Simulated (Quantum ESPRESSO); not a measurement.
NbRh in Quantum ESPRESSO: the effect of target pressure

The system is NbRh.

```xyz
2
Lattice="2.8420 0.0000 0.0000 0.0000 2.8420 0.0000 0.0000 0.0000 3.8090" Properties=species:S:1:pos:R:3 pbc="T T T"
Rh    1.4210    1.4210    1.9045
Nb    0.0000    0.0000    0.0000
```

Alike in all runs:

| Quantity | Value |
| --- | --- |
| Program | Quantum ESPRESSO 7.5 |
| Task | relaxation of cell and atoms |
| Functional | PBEsol |
| Potentials or basis | GBRV 1.5 PBEsol |
| Cutoff | 707 eV |
| Density cutoff | 5633 eV |
| k mesh | 9 × 9 × 7 |
| Occupations | fermi-dirac, width 0.05 eV |
| Spin | no spin polarisation |

Each run relaxes the cell or the atoms first.

```tsv
target pressure	relaxed volume (Å³/atom)
0 GPa	15.29
2 GPa	15.17
5 GPa	?
10 GPa	14.73
20 GPa	14.25
30 GPa	13.85
```

Problem. What does the run with target pressure 5 GPa give?

Solution. Relaxed volume 14.99 Å³/atom.

Worked out: In Murnaghan's law V^(-B') rises as a straight line in P. The other rows fit best with B' = 4.1, V0 = 15.29 Å³/atom and B0 = 245 GPa, which gives 15.00 Å³/atom at 5 GPa, against the run's 14.99.

Time and hardware: 6 timed runs behind this (PBEsol cell relaxation; inputs of 2 atoms) took 77 s to 1.7 min of wall time each (median 89 s), on 2 MPI ranks of Arm Neoverse V1. Launch command: `OMP_NUM_THREADS=1 mpirun -n 2 pw.x -nk 2 -in pw.in > pw.out`. The hosts were shared, so the times are rough.
